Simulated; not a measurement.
## FeNi3 (Awaruite): the effect of functional

Crystal: FeNi3 (Awaruite).

```
Ni Fe
1.0
     3.54500    0.00000    0.00000
     0.00000    3.54500    0.00000
     0.00000    0.00000    3.54500
Ni Fe
3 1
Direct
  0.50000 0.50000 0.00000
  0.50000 0.00000 0.50000
  0.00000 0.50000 0.50000
  0.00000 0.00000 0.00000
```

Alike in all runs:

| Item | Value |
| --- | --- |
| Program | unnamed code |
| Task | band structure |
| Potentials or basis | all-electron LAPW, scalar-relativistic |
| Cutoff | 282 eV (chosen from the basis error) |
| Basis error allowed | 0.002 eV/atom |
| k mesh | 8 × 8 × 8 |
| Occupations | fermi-dirac, width 0.05 eV |
| Spin | collinear spin, ferromagnetic start |
| Starting moments | [1.0, 1.0, 1.0, 3.0] μB |

| functional | pressure (GPa) | moment (μB) |
| --- | --- | --- |
| PBEsol | -9.4 | 4.88 |
| LDA | -17.2 | 4.69 |
| r2SCAN | ? | ? |
| PBE | 0.1 | 4.90 |

Question: What does the run with functional r2SCAN give?

Answer: Pressure -5.4 GPa; moment 5.33 μB.

Time and hardware: 4 timed runs behind this (inputs of 4 atoms) took 23 to 40 s of wall time each, on 4 threads of Intel Xeon Platinum 8259CL (Skylake/Cascade Lake). The hosts were shared with other jobs. The program was a development build.
